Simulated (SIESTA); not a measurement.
**MoW in SIESTA: the effect of strain zz**

The system is MoW.

```
CELL_PARAMETERS angstrom
1.57928 -2.23430 0.00000
1.57928 2.23430 0.00000
0.00000 0.00000 4.30713
ATOMIC_POSITIONS crystal
W 0.50000 0.50000 0.50000
Mo 0.00000 0.00000 0.00000
```

The cell comes from a database or a generator and needn't be the stable form of this composition.

The cell isn't the ideal one: cell strained along z.

Alike in all runs:

| Property | Result |
| --- | --- |
| Program | SIESTA 5.4.2 |
| Task | band structure |
| Functional | PBEsol |
| Potentials or basis | PseudoDojo 0.4 standard (PBEsol files) |
| Basis | DZP (energy shift 0.003 Ry; two zetas on semicore shells) |
| Grid cutoff | 800 Ry |
| Energy shift | 0.003 Ry |
| k mesh | 10 × 10 × 6 |
| Occupations | fermi-dirac, width 0.05 eV |
| Spin | no spin polarisation |

| strain zz | pressure (GPa) |
| --- | --- |
| -0.04 | 11.6 |
| -0.02 | 4.3 |
| 0 | -2.1 |
| 0.02 | ? |

Q: What does the run with strain zz 0.02 give?

A: Pressure -7.5 GPa.

Worked out: A straight line through the other rows of the pressure, of slope -342 GPa per unit of strain zz, extrapolates to -9.1 GPa, against the run's -7.5.

Caveats: short orbitals over semicore shells can move pressures by several GPa; the basis of atomic orbitals isn't converged, which shifts pressures, moduli and gaps.

Time and hardware: 4 timed runs behind this (PBEsol band structure; inputs of 2 atoms) needed 2.7 to 3 min of wall time each, on one thread of AMD EPYC 7R43 (Zen 3). Launch command of the longest: `siesta < MoW.fdf > MoW.out 2>&1`. The hosts were shared with other jobs, which can slow a run.
